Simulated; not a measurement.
Input of a run:

The input input.yaml:

```yaml
crystal:
  lattice:
    - [2.3988000139, 1.3849478338, 4.4627087]
    - [-2.3988000139, 1.3849478338, 4.4627087]
    - [0.0, -2.7698956675, 4.4627087]
  atoms:
    - { symbol: Al, position: [0.69319815, 0.69319815, 0.69319815] }
    - { symbol: Al, position: [0.30680185, 0.30680185, 0.30680185] }
    - { symbol: Al, position: [0.5, 0.5, 0.5] }
    - { symbol: Al, position: [0.0, 0.0, 0.0] }
    - { symbol: O, position: [0.10797252, 0.39603771, 0.72036147] }
    - { symbol: O, position: [0.27963853, 0.89202748, 0.60396229] }
    - { symbol: O, position: [0.60396229, 0.27963853, 0.89202748] }
    - { symbol: O, position: [0.39603771, 0.72036147, 0.10797252] }
    - { symbol: O, position: [0.72036147, 0.10797252, 0.39603771] }
    - { symbol: O, position: [0.89202748, 0.60396229, 0.27963853] }
hamiltonian:
  xc: lda
  pseudopotentials: { kind: paw }
kpoints:
  mp_grid: { grid: [7, 7, 7] }
scf:
  occupations: { method: fermi_dirac, width: 0.05 }
output:
  forces: true
  stress: true
  eigenvalues: true
relax:
  f_tol: 0.01
  max_steps: 40
  cell: { stress_tol: 0.05 }
```

Potentials or basis: built-in PAW.

Launch:

```sh
$ dft run input.yaml --threads 4 --pin off --max-ram 11264MiB --backend cpu --events-out ev --progress --plain --runs-dir out
```

Q: What does it give for the relaxed cell?

A: a = 5.217 Å, b = 5.217 Å, c = 5.217 Å, α = 54.42°, β = 54.42°, γ = 54.42°.

Q: What does it give for the relaxed volume?

A: 8.74 Å³/atom.

Q: Estimate the space group after relaxing (to 0.05 Å).

A: R-3 (No. 148).

Q: Estimate the band gap on the k mesh.

A: 6.18 eV, indirect (least direct gap 6.19 eV).

Step by step:
| step | energy change (eV) | largest force (eV/Å) | volume (Å³) |
| --- | --- | --- | --- |
| 1 | 0.0000 | 0.0704 | 88.96 |
| 2 | -0.0176 | 0.0421 | 88.28 |
| 3 | -0.0295 | 0.0097 | 87.42 |
| 4 | -0.0294 | 0.0059 | 87.44 |
| 5 | -0.0194 | 0.0064 | 87.44 |
| 6 | -0.0201 | 0.0021 | 87.36 |
| 7 | -0.0194 | 0.0020 | 87.36 |

Caveat: odd divisions of the mesh miss points on the zone boundary, where band edges often lie, so the gap on the mesh can be too wide; the plane-wave basis is chosen anew once the cell has moved, so the energies of steps on either side of that aren't comparable; the pressure holds a Pulay correction of +1.2 GPa for the finite cutoff; the PAW data sets come from PBE, with cores solved anew for the run's functional, which leaves a small shift of forces and pressure. A k mesh can miss the band edges.

A run of the LDA cell relaxation behind this (10 atoms in its input) took 21 s of wall time on 4 threads of Arm Neoverse V1, with a peak memory of 0.46 GiB. The host was shared, and the program was a development build.
